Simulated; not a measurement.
A run of the program is set up as follows.

input.yaml

```yaml
crystal:
  lattice:
    - [1.4925, 0.8616952768, 6.17]
    - [-1.4925, 0.8616952768, 6.17]
    - [0.0, -1.7233905535, 6.17]
  atoms:
    - { symbol: Ag, position: [0.0, 0.0, 0.0] }
    - { symbol: Cr, position: [0.5, 0.5, 0.5], spin: 3.0 }
    - { symbol: O, position: [0.8881, 0.8881, 0.8881] }
    - { symbol: O, position: [0.1119, 0.1119, 0.1119] }
kpoints:
  mp_grid: { grid: [10, 10, 10] }
  band_path:
    path:
      - [0.0, 0.0, 0.0]
      - [0.5, 0.0, 0.0]
      - [0.5, 0.1796697348, -0.1796697348]
    npoints: 10
scf:
  occupations: { method: fermi_dirac, width: 0.05 }
hamiltonian:
  xc: pbesol
  pseudopotentials: { kind: all_electron, lapw: { basis_error: 0.002 } }
magnetization:
  spin_polarized: true
output:
  forces: true
  stress: true
  eigenvalues: true
```

Potentials or basis: all-electron LAPW, scalar-relativistic.

Run with:

```bash
$ dft run input.yaml --threads 4 --pin off --max-ram 12288MiB --backend cpu --events-out ev --progress --plain --runs-dir out
```

Estimate the absolute moment.

3.07 μB per cell.

What does it give for the largest force?

0.669 eV/Å.

Levels at the corners of the path, in eV from the valence-band top:
Spin up:
```tsv
point	band 34	band 35	band 36	band 37	band 38	band 39	band 40	band 41
Γ	-2.71	-1.16	-1.16	-1.03	1.38	2.80	2.80	5.37
L	-1.28	-1.24	-0.47	-0.28	2.03	2.43	2.60	5.71
B1	-1.83	-1.00	-0.24	0.00	2.21	2.25	4.85	5.77
```
Spin down:
```tsv
point	band 31	band 32	band 33	band 34	band 35	band 36	band 37	band 38
Γ	-3.27	-3.27	-2.69	-2.69	0.51	1.82	1.82	2.94
L	-3.24	-2.96	-2.71	-1.18	1.06	2.49	2.76	2.91
B1	-3.98	-3.50	-2.96	-1.47	2.07	2.63	2.65	3.72
```

Caveat: a cell with one magnetic atom can't hold antiferromagnetic order, which such compounds often take.

A run of the PBEsol band structure behind this (4 atoms in its input) took 62 s of wall time on 4 threads of Intel Xeon at 2.7 GHz, with a peak memory of 1.4 GiB. The host was shared, and the program was a development build.
